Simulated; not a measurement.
CsI:

```
Cs I
1.0
     0.00000    3.90508    3.90508
     3.90508    0.00000    3.90508
     3.90508    3.90508    0.00000
Cs I
1 1
Direct
  0.00000 0.00000 0.00000
  0.50000 0.50000 0.50000
```

The cell comes from a database or a generator and needn't be the stable form of this composition.

* Program: an electronic-structure code
* Task: single point
* Functional: PBE
* Potentials or basis: all-electron LAPW, scalar-relativistic
* Cutoff: 93 eV (chosen from the basis error)
* Basis error allowed: 0.001 eV/atom
* k mesh: 6 × 6 × 6
* Occupations: fermi-dirac, width 0.05 eV
* Spin: no spin polarisation

On this cell: pressure 0.2 GPa; largest force zero by symmetry; band gap on the k mesh 3.90 eV, direct.

The same run follows on a disturbed copy (atoms moved at random, drawn with an rms of 0.05 Å):

```
CELL_PARAMETERS angstrom
0.00000 3.90508 3.90508
3.90508 0.00000 3.90508
3.90508 3.90508 0.00000
ATOMIC_POSITIONS crystal
Cs 0.00110 0.00043 0.98886
I 0.51147 0.49353 0.49379
```

Question: What does the disturbed cell give?

Answer: The energy moves by +0.7 meV/atom; pressure 0.2 GPa; largest force 0.047 eV/Å; band gap on the k mesh 3.91 eV, direct.

Forces in eV/Å, atoms in the order of the input:
```
Cs  -0.006  0.046  0.010
I    0.006 -0.046 -0.010
```

Caveats: spin-orbit coupling is left out, which moves the levels of the heavy elements.

Timing: of two timed runs behind this (PBE single point; inputs of 2 atoms), the shorter took 9.3 s of wall time and the longer 66 s, on one thread of Intel Xeon Platinum 8488C (Sapphire Rapids). Launch command: `dft run input.yaml --threads 1 --pin off --max-ram 2560MiB --backend cpu --events-out ev --progress --plain --runs-dir out`. The hosts were shared, so the times are rough. The program was a development build.
